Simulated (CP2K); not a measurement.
**Equation of state of LaBi under LDA**

```
CELL_PARAMETERS angstrom
4.64216 0.00000 0.00000
2.32108 4.02023 0.00000
2.32108 1.34008 3.79030
ATOMIC_POSITIONS crystal
Bi 0.50000 0.50000 0.50000
La 0.00000 0.00000 0.00000
```

The cell was scaled at fixed shape and fractions and run with CP2K, GTH_POTENTIALS Bi GTH-PADE-q5, La GTH-PADE-q11; TZVP-MOLOPT-PBE-GTH, TZVP-MOLOPT-SR-GTH basis; LDA, k mesh 7 × 7 × 7 on the cell of 2 atoms, fermi-dirac occupations of 0.05 eV, no spin polarisation, no spin-orbit coupling. Energies are those that the program minimises, any entropy of the smearing included. For a metal such a mesh isn't converged to the digits shown.

```csv
V (Å³/atom),energy over the lowest row (meV/atom)
33.2462,7.42
33.9536,0.88
34.6609,0.00
35.3683,4.19
36.0757,12.96
36.7830,?
37.4904,42.35
```

Question: Fit the third-order Birch-Murnaghan form, give V0, B0 and B′, and predict the energy left open.

Answer: With y = (V0/V)^(2/3), E = E0 + (9 V0 B0/16) [(y - 1)³ B′ + (y - 1)² (6 - 4y)]. Least squares through the rows shown give V0 = 34.4215 Å³/atom, E0 = -0.30 meV, B0 = 58.01 GPa (1 eV/Å³ = 160.218 GPa) and B′ = 4.25, with a largest miss of 0.01 meV. At V = 36.7830 the form with these constants gives 25.81 meV; the run gave 25.82 meV an atom. Measured volume: 35.61 Å³/atom (arxiv:1604.08945), so the fit lies -3.3 % from it. Measured modulus: 52 GPa (arxiv:1607.03560), so the fit lies +11.6 % from it. The runs are for a static lattice.

Timing: the LDA equation of state behind this (2 atoms in its input) took 4.4 min on 2 threads of Arm Neoverse V2. The host was shared with other jobs.
